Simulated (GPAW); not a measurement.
Here is a GPAW 26.7.0 calculation.

Contents of run.py:

```python
from ase.dft.bandgap import bandgap
from ase.io import read, write
from ase.units import GPa
from gpaw import GPAW, PW

atoms = read('POSCAR')

calc = GPAW(mode=PW(600),
            xc='LDA',
            kpts={'size': (6, 6, 3), 'gamma': True},
            occupations={'name': 'fermi-dirac', 'width': 0.05},
            setups={'Hf': ':d,7.0'},
            nbands=24,
            convergence={'density': 1e-05, 'energy': 1e-05},
            maxiter=150,
            txt='gpaw.txt')
atoms.calc = calc
energy = atoms.get_potential_energy()
forces = atoms.get_forces()
stress = atoms.get_stress()
calc.write('gs.gpw')
write('result.traj', atoms)
print(f'Energy: {energy:.6f} eV')
print('Forces (eV/A):')
print(forces.round(4))
print('Stress (GPa):', (stress / GPa).round(3))
print('Fermi level:', round(calc.get_fermi_level(), 4), 'eV')
print(f'Gap: {bandgap(calc)[0]:.4f} eV, direct: {bandgap(calc, direct=True)[0]:.4f} eV')

path = atoms.cell.bandpath('GMKGALHA,LM,KH', npoints=80, eps=1e-4)
bs_calc = calc.fixed_density(kpts=path, symmetry='off', nbands=38,
                             convergence={'bands': 'CBM+6.0', 'eigenstates': 1e-6}, txt='bands.txt')
bs = bs_calc.band_structure()
bs.write('bs.json')
print(f'Gap on the path: {bandgap(bs_calc)[0]:.4f} eV')
```

The input POSCAR:

```
HfS2
1.0
    3.6396641800      0.0000000000      0.0000000000
   -1.8198320900      3.1520416411      0.0000000000
    0.0000000000      0.0000000000      6.0555624700
Hf S
1 2
Direct
    0.0000000000      0.0000000000      0.0000000000
    0.3333333333      0.6666666667      0.2360479500
    0.6666666667      0.3333333333      0.7639520500
```

Potentials or basis: the program's PAW data sets (release 1.2.1) made for this functional, pw.

Launch:

```sh
$ OMP_NUM_THREADS=1 python run.py
```

**Question.** Predict the largest force.

**Answer.** 0.697 eV/Å.

**Question.** Predict the pressure.

**Answer.** 5.0 GPa.

**Question.** What does it give for the band gap along the path?

**Answer.** 2.23 eV, indirect (least direct gap 3.16 eV).

Levels at the corners of the path, in eV from the valence-band top:
```tsv
point	band 8	band 9	band 10	band 11	band 12	band 13	band 14	band 15	band 16	band 17
Γ	-2.57	-2.57	-0.10	-0.10	-0.09	3.63	3.63	4.07	5.07	5.42
M	-3.08	-2.26	-2.13	-1.84	-1.39	2.24	5.14	5.93	6.19	7.35
K	-3.43	-3.43	-1.95	-1.95	-1.79	3.88	5.04	5.04	6.23	6.23
Γ	-2.57	-2.57	-0.10	-0.10	-0.09	3.63	3.63	4.07	5.07	5.42
A	-2.54	-2.54	-1.70	-0.18	-0.18	3.59	3.59	4.05	5.71	6.29
L	-3.54	-2.37	-2.06	-1.22	-0.97	2.23	5.28	5.40	5.71	6.88
H	-3.62	-3.62	-2.20	-1.62	-1.62	4.42	4.79	4.79	6.47	6.47
A	-2.54	-2.54	-1.70	-0.18	-0.18	3.59	3.59	4.05	5.71	6.29
L	-3.54	-2.37	-2.06	-1.22	-0.97	2.23	5.28	5.40	5.71	6.88
M	-3.08	-2.26	-2.13	-1.84	-1.39	2.24	5.14	5.93	6.19	7.35
K	-3.43	-3.43	-1.95	-1.95	-1.79	3.88	5.04	5.04	6.23	6.23
H	-3.62	-3.62	-2.20	-1.62	-1.62	4.42	4.79	4.79	6.47	6.47
```

Caveat: spin-orbit coupling is left out, which moves the levels of the heavy elements.

**What was measured.**

From “Stress-Tuned Optical Transitions in Layered 1T-MX2 (M=Hf, Zr, Sn; X=S, Se) Crystals”, 2022, pmc:9565717, for a bulk crystal of HfS2: band gap 1.96 eV (indirect).

Measured gap of HfS2: 1.96 eV (indirect; quoted in “Stress-Tuned Optical Transitions in Layered 1T-MX2 (M=Hf, Zr, Sn; X=S, Se) Crystals”, 2022, pmc:9565717). This calculation gives 2.23 eV (+0.27 eV). Spin-orbit coupling on Hf is left out. The value is that of LDA+U, without temperature or zero-point motion. The cell is a database's relaxed one, not the measured one, which moves gaps too.

Timing: the LDA+U band structure behind this (3 atoms in its input) took 48 s on one thread of Intel Xeon 6975P-C (Granite Rapids). The host was shared with other jobs, which can slow a run.
